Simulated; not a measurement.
# BeCo: strain and displacement

```
Be Co
1.0
     2.57175    0.00000    0.00000
     0.00000    2.57175    0.00000
     0.00000    0.00000    2.57175
Be Co
1 1
Direct
  0.00000 0.00000 0.00000
  0.50000 0.50000 0.50000
```

Atom numbers follow the list: Be1, Co2.

Structure from Materials Project entry mp-2773 (possibly hypothetical), not relaxed further.

The magnetic state is the one reached from the start moments; no search over orders was made, so it needn't be the ground state.

Computed with an electronic-structure code, DFT, LDA, all-electron LAPW, scalar-relativistic.

Sampling and basis: a Γ-centred 13×13×13 k mesh, Fermi–Dirac smearing of 0.03 eV, basis error target 0.5 meV/atom, spin-polarised from start moments Co2 -2 μB.

The unchanged cell is at -8.63 GPa.

In a metal, stresses and small energies carry noise from the k mesh.

x, y and z are the Cartesian axes of the cell as listed; fractional coordinates follow a strain, and an engineering shear is twice the off-diagonal strain component.

Q: One change gave: energy change under 1 meV/atom; stress change (xx, yy, zz, yz, xz, xy) 0.92, 0.92, -1.74, 0.00, 0.00, 0.00 GPa, compression positive; moment -0.38 → -0.38 μB. Which change was it?
A. atom 1 (Be) moved by (0.1155, 0.1155, 0.1155) Å
B. z strained by +1 % at fixed volume
C. z strained by -2 % at fixed volume

A: B. For z strained by -2 % at fixed volume: energy change +3 meV/atom; stress change (xx, yy, zz, yz, xz, xy) -1.75, -1.75, 3.93, 0.00, 0.00, 0.00 GPa, compression positive; moment -0.38 → -0.38 μB. For atom 1 (Be) moved by (0.1155, 0.1155, 0.1155) Å: energy change +81 meV/atom; stress change (xx, yy, zz, yz, xz, xy) 3.61, 3.61, 3.61, 2.46, 2.46, 2.46 GPa, compression positive; change of the force on Be1 (-0.960, -0.960, -0.960) eV/Å; moment -0.38 → -0.38 μB.

Q: What force constant does this one finite step give for Be1 along its displacement (all its periodic images move with it)?

A: k = −ΔF·u/|u|² = 8.32 eV/Å², so the force pulls the atom back.

Time and hardware: 4 timed runs behind this (inputs of 2 atoms) needed 32 s to 3.3 min of wall time each, on one thread of Arm Neoverse V2 (where recorded). Some hosts were shared, and the program was a development build.
